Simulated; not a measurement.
GaAs: levels along high-symmetry lines

```xyz
2
Lattice="0.0000 2.8268 2.8268 2.8268 0.0000 2.8268 2.8268 2.8268 0.0000" Properties=species:S:1:pos:R:3 pbc="T T T"
Ga    0.0000    0.0000    0.0000
As    4.2403    4.2403    4.2403
```

Atom numbers follow the list: Ga1, As2.

Conventional cell: a = 5.654 Å, b = 5.654 Å, c = 5.654 Å, α = 90.00°, β = 90.00°, γ = 90.00°. Ga (atom 1) is surrounded by 4 As at 2.45 Å. As (atom 2) is surrounded by 4 Ga at 2.45 Å.

The cell is COD entry 9008845, as deposited and not checked against the literature; nothing was relaxed.

Theory: DFT, PBE, all-electron LAPW, scalar-relativistic.

Numerical set-up: a Γ-centred 11×11×11 k mesh, Fermi–Dirac smearing of 0.05 eV, basis error target 0.5 meV/atom, no spin polarisation.

Points in fractions of the reciprocal vectors of this cell: Γ (0, 0, 0), X (-0.5, -0.5, 0), U (-0.375, -0.375, 0.25), K (-0.375, 0, 0.375), L (0, 0, 0.5), W (-0.5, -0.25, 0.25). The path joins them by straight lines in the order Γ–X–U–K–Γ–L–W–X; legs that retrace an earlier one aren't tabulated. Energies are in eV from the top of the valence band.

(1) Metal or insulator at this level of theory?

(2) Tabulate bands 20 to 25, counted from the lowest band of the run, along the path.

Results:

(1) An insulator or semiconductor: gap 0.52 eV, direct at Γ.

(2) 
| k (1/Å) | point | band 20 | band 21 | band 22 | band 23 | band 24 | band 25 |
| --- | --- | --- | --- | --- | --- | --- | --- |
| 0.00 | Γ | 0.00 | 0.00 | 0.00 | 0.52 | 3.74 | 3.74 |
| 0.16 |  | -1.05 | -0.25 | -0.25 | 1.55 | 3.47 | 4.09 |
| 0.32 |  | -2.30 | -0.81 | -0.81 | 2.52 | 3.04 | 4.94 |
| 0.48 |  | -3.50 | -1.41 | -1.41 | 2.22 | 3.34 | 6.03 |
| 0.64 |  | -4.64 | -1.94 | -1.94 | 1.79 | 3.05 | 7.22 |
| 0.79 |  | -5.67 | -2.34 | -2.34 | 1.51 | 2.45 | 8.45 |
| 0.95 |  | -6.48 | -2.59 | -2.59 | 1.42 | 1.93 | 9.59 |
| 1.11 | X | -6.81 | -2.67 | -2.67 | 1.47 | 1.67 | 10.18 |
| 1.17 |  | -6.80 | -2.73 | -2.66 | 1.51 | 1.73 | 10.05 |
| 1.22 |  | -6.79 | -2.88 | -2.64 | 1.58 | 1.95 | 9.76 |
| 1.28 |  | -6.77 | -3.08 | -2.59 | 1.63 | 2.34 | 9.40 |
| 1.34 |  | -6.74 | -3.31 | -2.53 | 1.70 | 2.83 | 9.02 |
| 1.39 |  | -6.71 | -3.53 | -2.46 | 1.77 | 3.40 | 8.64 |
| 1.45 |  | -6.67 | -3.71 | -2.36 | 1.87 | 4.01 | 8.28 |
| 1.50 | U | -6.62 | -3.85 | -2.25 | 1.97 | 4.64 | 7.96 |
| 1.60 |  | -6.58 | -3.87 | -2.31 | 2.23 | 4.97 | 7.20 |
| 1.70 |  | -6.55 | -3.81 | -2.51 | 2.85 | 5.21 | 6.19 |
| 1.80 |  | -6.52 | -3.74 | -2.69 | 3.63 | 4.79 | 5.88 |
| 1.89 |  | -6.52 | -3.74 | -2.69 | 3.63 | 4.79 | 5.88 |
| 1.99 |  | -6.55 | -3.81 | -2.51 | 2.85 | 5.21 | 6.19 |
| 2.09 |  | -6.58 | -3.87 | -2.31 | 2.23 | 4.97 | 7.20 |
| 2.18 | K | -6.62 | -3.85 | -2.25 | 1.97 | 4.64 | 7.96 |
| 2.35 |  | -6.37 | -3.94 | -1.86 | 2.33 | 6.01 | 6.94 |
| 2.52 |  | -5.87 | -3.56 | -1.38 | 2.67 | 5.75 | 5.96 |
| 2.69 |  | -5.06 | -2.87 | -0.90 | 2.77 | 5.15 | 5.16 |
| 2.86 |  | -3.98 | -1.98 | -0.49 | 2.55 | 4.43 | 4.53 |
| 3.03 |  | -2.68 | -1.06 | -0.20 | 2.14 | 3.96 | 4.09 |
| 3.20 |  | -1.24 | -0.30 | -0.05 | 1.47 | 3.76 | 3.83 |
| 3.36 | Γ | 0.00 | 0.00 | 0.00 | 0.52 | 3.74 | 3.74 |
| 3.50 |  | -1.00 | -0.08 | -0.08 | 1.25 | 3.85 | 3.87 |
| 3.64 |  | -2.28 | -0.30 | -0.30 | 1.63 | 4.17 | 4.17 |
| 3.78 |  | -3.54 | -0.55 | -0.55 | 1.56 | 4.49 | 4.49 |
| 3.91 |  | -4.69 | -0.79 | -0.79 | 1.35 | 4.68 | 4.68 |
| 4.05 |  | -5.67 | -0.98 | -0.98 | 1.17 | 4.70 | 4.70 |
| 4.19 |  | -6.37 | -1.10 | -1.10 | 1.05 | 4.67 | 4.67 |
| 4.33 | L | -6.63 | -1.14 | -1.14 | 1.01 | 4.65 | 4.65 |
| 4.44 |  | -6.61 | -1.52 | -1.21 | 1.39 | 4.53 | 4.80 |
| 4.55 |  | -6.56 | -2.24 | -1.41 | 2.10 | 4.30 | 5.27 |
| 4.66 |  | -6.50 | -2.93 | -1.73 | 2.75 | 4.17 | 6.01 |
| 4.78 |  | -6.47 | -3.45 | -2.15 | 3.29 | 4.23 | 6.45 |
| 4.89 |  | -6.50 | -3.70 | -2.60 | 3.77 | 4.46 | 6.03 |
| 5.00 |  | -6.58 | -3.69 | -3.04 | 4.22 | 4.79 | 5.52 |
| 5.11 | W | -6.62 | -3.53 | -3.34 | 4.63 | 4.72 | 5.42 |
| 5.19 |  | -6.63 | -3.49 | -3.31 | 4.21 | 4.28 | 5.99 |
| 5.27 |  | -6.66 | -3.39 | -3.23 | 3.51 | 3.67 | 6.83 |
| 5.35 |  | -6.70 | -3.23 | -3.11 | 2.86 | 3.05 | 7.71 |
| 5.43 |  | -6.74 | -3.04 | -2.97 | 2.30 | 2.50 | 8.58 |
| 5.51 |  | -6.78 | -2.86 | -2.82 | 1.86 | 2.06 | 9.38 |
| 5.59 |  | -6.80 | -2.72 | -2.71 | 1.57 | 1.77 | 9.96 |
| 5.67 | X | -6.81 | -2.67 | -2.67 | 1.47 | 1.67 | 10.18 |

Cost: the run behind this (2 atoms in its input) took 60 s of wall time on one thread of Arm Neoverse V1, with a peak memory of 0.4 GiB. Launch command: `dft run input.yaml --threads 1 --pin off --max-ram 2048MiB --backend cpu --events-out ev --progress --plain --runs-dir out`. The host was shared, and the program was a development build.
